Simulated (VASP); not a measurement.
# Settings for InP: relaxation of the atoms

InP, P1 (no. 1), 8 atoms in the cell. PBE, relaxation of the atoms; PAW potentials In_d, P (PBE set). VASP 6.6.1.

Wanted: energy within 1 meV/atom; two shortest distances of each atom within 0.01 Å.

POSCAR:
```
InP
1.0
    5.5376680000      0.0000000000      0.0000000000
    0.0000000000      5.5376680000      0.0000000000
    0.0000000000      0.0000000000      5.5376680000
In P
4 4
Direct
    0.0080700000      0.0051960000      0.0011180000
    0.4874420000      0.5062440000      0.0025690000
    0.4970280000      0.0021870000      0.5015450000
    0.0074260000      0.4952730000      0.5038240000
    0.4945320000      0.4928790000      0.4909520000
    0.0112380000     -0.0045860000      0.4933250000
   -0.0060360000      0.4916990000     -0.0029140000
    0.5002980000      0.0111070000      0.0095790000
```

The series start from Force threshold EDIFFG (eV/Å): -0.02; Electronic threshold EDIFF (eV): 1e-6; Relaxation method: conjugate gradient, POTIM 0.5; Mixing and least electronic steps: default. Each series keeps the choices made before it, and each single choice may use up half of a tolerance.

## Force threshold EDIFFG (eV/Å)

| Force threshold EDIFFG (eV/Å) | Energy less reference (meV/atom) | Two shortest distances of each atom, largest deviation (Å) | Time (s) |
|---|---|---|---|
| -0.1 | 0.6 | 0.010 | 14 |
| -0.05 | 0.2 | 0.006 | 25 |
| -0.03 | 0.1 | 0.004 | 32 |
| -0.02 | 0.0 | 0.002 | 46 |
| -0.01 | 0.0 | 0.001 | 41 |
| -0.005 | 0.0 | 0.001 | 46 |
| -0.002 (reference) | 0.0 | 0.000 | 54 |

Chosen: -0.03, the loosest value from which every tighter one stays within half of the tolerance.

## Electronic threshold EDIFF (eV)

| Electronic threshold EDIFF (eV) | Energy less reference (meV/atom) | Two shortest distances of each atom, largest deviation (Å) | SCF iterations | Time (s) |
|---|---|---|---|---|
| 0.001 | 0.2 | 0.003 | 59 | 28 |
| 0.0001 | 0.2 | 0.004 | 54 | 23 |
| 1e-5 | 0.0 | 0.001 | 69 | 26 |
| 1e-6 | 0.0 | 0.001 | 88 | 32 |
| 1e-7 (reference) | 0.0 | 0.000 | 81 | 25 |

Chosen: 0.001.

## Relaxation method

| Relaxation method | Energy less reference (meV/atom) | Two shortest distances of each atom, largest deviation (Å) | SCF iterations | Time (s) |
|---|---|---|---|---|
| conjugate gradient, POTIM 0.5 | 0.0 | 0.000 | 59 | 28 |
| conjugate gradient, POTIM 0.2 | 0.0 | 0.001 | 85 | 36 |
| conjugate gradient, POTIM 1.0 | 0.0 | 0.004 | 50 | 21 |
| quasi-Newton, POTIM 0.5 | 0.3 | 0.007 | 25 | 9.8 |
| quasi-Newton, POTIM 0.3, 10 steps kept | 0.0 | 0.007 | 69 | 29 |
| quasi-Newton, POTIM 0.5, at least 5 electronic steps | -0.1 | 0.005 | 45 | 14 |
| damped dynamics, POTIM 0.2, SMASS 0.4 | -0.1 | 0.007 | 42 | 17 |
| damped dynamics, POTIM 0.4, SMASS 0.8 | 0.2 | 0.008 | 26 | 11 |
| velocity quench, POTIM 0.1 | 0.2 | 0.006 | 32 | 13 |

Chosen: quasi-Newton, POTIM 0.5, at least 5 electronic steps, the fastest of those that stay within half of the tolerance.

## Mixing and least electronic steps

| Mixing and least electronic steps | Energy less reference (meV/atom) | Two shortest distances of each atom, largest deviation (Å) | SCF iterations | Time (s) |
|---|---|---|---|---|
| default | 0.0 | 0.000 | 45 | 14 |
| MAXMIX 40 | 0.1 | 0.002 | 40 | 13 |
| NELMIN 4 | 0.2 | 0.004 | 38 | 13 |
| NELMIN 4, MAXMIX 40 | 0.1 | 0.002 | 34 | 12 |
| ALGO Fast | 0.1 | 0.004 | 41 | 12 |

Chosen: NELMIN 4, MAXMIX 40; it saves 2.3 s of 14.

## All choices together

| Input | Energy less reference (meV/atom) | Two shortest distances of each atom, largest deviation (Å) | Time (s) |
|---|---|---|---|
| program defaults (naive) | 0.3 | 0.009 | 15 |
| chosen settings | 0.4 | 0.009 | 12 |
| reference settings throughout | 0.0 | 0.000 | 36 |

The tolerance is met.

## The input

INCAR:
```
SYSTEM = InP
PREC = Normal
ENCUT = 300
EDIFF = 0.001
ISMEAR = 0
SIGMA = 0.05
LREAL = .FALSE.
LASPH = .TRUE.
NELM = 100
ALGO = Normal
LWAVE = .FALSE.
LCHARG = .FALSE.
IBRION = 1
NSW = 150
ISIF = 2
EDIFFG = -0.03
POTIM = 0.5
KPAR = 4
NELMIN = 4
MAXMIX = 40
```

KPOINTS:
```
k-points
0
Gamma
  3 3 3
```

Commands:
```
cat potpaw_PBE.64/In_d/POTCAR potpaw_PBE.64/P/POTCAR > POTCAR
mpirun -np 4 vasp_std > vasp.out
```

The naive input happens to agree within the tolerance here, in 15 s.

Limits: this is another structure than the stable one of the compound; the start was distorted on purpose (atoms moved at random), so the space group given is the start's and not the crystal's.

The chosen input took VASP 6.6.1 12 s on 4 cores (Intel Xeon 6975P-C (Granite Rapids)), a shared host.

## An input that fails: ionic step far too long

VASP's message: EDDAV: Call to ZHEGV failed. Returncode = 15 2 16.

Changes against the starting input:
```
- NELM = 100
- IBRION = 2
- NSW = 150
- POTIM = 0.5
+ NELM = 60
+ IBRION = 3
+ NSW = 30
+ POTIM = 5.0
+ SMASS = 0.4
```
